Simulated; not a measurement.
Crystal: CaS (Oldhamite).

```xyz
2
Lattice="0.0000 2.8430 2.8430 2.8430 0.0000 2.8430 2.8430 2.8430 0.0000" Properties=species:S:1:pos:R:3 pbc="T T T"
Ca    0.0000    0.0000    0.0000
S     2.8430    2.8430    2.8430
```

Base run:

```yaml
Program: an electronic-structure code
Functional: r2SCAN
Potentials_or_basis: built-in PAW
Cutoff: "500 eV (not typed: the program's choice for these potentials)"
k_mesh: 8 × 8 × 8
Occupations: fermi-dirac, width 0.05 eV
Spin: no spin polarisation
```

Its results: band gap on the k mesh 2.79 eV, indirect (least direct gap 3.62 eV); pressure 0.3 GPa.

Question: The run is repeated on the same cell with these changes: functional from r2SCAN to PBEsol; cutoff from 500 eV (not typed: the program's choice for these potentials) to 420 eV (not typed: the program's choice for these potentials). What comes out?

Answer: Band gap on the k mesh 2.23 eV, indirect (least direct gap 3.05 eV); pressure -1.6 GPa.

r2SCAN gives the wider gap, since meta-GGAs in the generalised Kohn-Sham scheme recover part of the derivative discontinuity.

Caveats: the PAW data sets come from PBE, with cores solved anew for the run's functional, which leaves a small shift of forces and pressure.

Wall times with 2 atoms in the input: PBEsol band structure, 1.9 s; r2SCAN band structure, 3 s. They ran on 2 threads of Arm Neoverse V2. Launch command: `dft run input.yaml --threads 2 --pin off --max-ram 5632MiB --backend cpu --events-out ev --progress --plain --runs-dir out`. Each time covers all that its run computed. The hosts were shared, and the program was a development build.
